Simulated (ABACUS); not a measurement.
# TaSe2 under changes of volume

One of the cells (23.469 Å³/atom); the others are scaled copies at fixed shape and fractional positions:

```
Ta Se
1.0
     3.50985    0.00000    0.00000
    -1.75492    3.03962    0.00000
     0.00000    0.00000    6.59960
Ta Se
1 2
Direct
  0.00000 0.00000 0.00000
  0.33333 0.66667 0.24661
  0.66667 0.33333 0.75339
```

The cell is a database's computed one.

- Program: ABACUS 3.10.1
- Functional: PBEsol
- Potentials or basis: PseudoDojo NC SR 0.4.1 PBEsol standard
- Cutoff: 1184 eV
- Density cutoff: 4735 eV
- Basis: plane waves
- k mesh: 9 × 9 × 4
- Occupations: fermi-dirac, width 0.05 eV
- Spin: no spin polarisation

```csv
volume (Å³/atom),energy over the lowest point (meV/atom),pressure (GPa),largest force (eV/Å)
22.061,10.42,4.3,0.994
22.531,1.72,1.8,0.644
23.000,0.00,-0.5,0.320
23.469,4.57,-2.5,0.021
23.939,14.81,-4.4,0.256
24.408,?,?,?
24.878,50.04,-7.5,0.741
```

Question: What does the run at 24.408 Å³/atom give?

Answer: Energy over the lowest point 30.14 meV/atom; pressure -6.0 GPa; largest force 0.509 eV/Å.

Worked out: A Birch-Murnaghan fit of order 3 (a polynomial in V^(-2/3)) to the other rows has its minimum at 22.89 Å³/atom with B0 = V·E''(V) = 107 GPa and B' = 4.2 at fixed shape and positions, which overstates the stiffness. It gives 30.11 meV/atom at 24.408 Å³/atom, against the run's 30.14, and -dE/dV = -6.0 GPa, against -6.0.

Energies are extrapolated to zero smearing.

Caveats: this functional lacks dispersion, which binds the layers, so the pressure and a relaxed spacing across them are unreliable.

Time and hardware: 7 timed runs behind this (PBEsol equation of state; inputs of 3 atoms) took 24 to 28 s of wall time each (median 25 s), on 4 MPI ranks of Intel Xeon 6975P-C (Granite Rapids). Launch command: `OMP_NUM_THREADS=1 mpirun -np 4 abacus > log`. The hosts were shared with other jobs, which can slow a run.
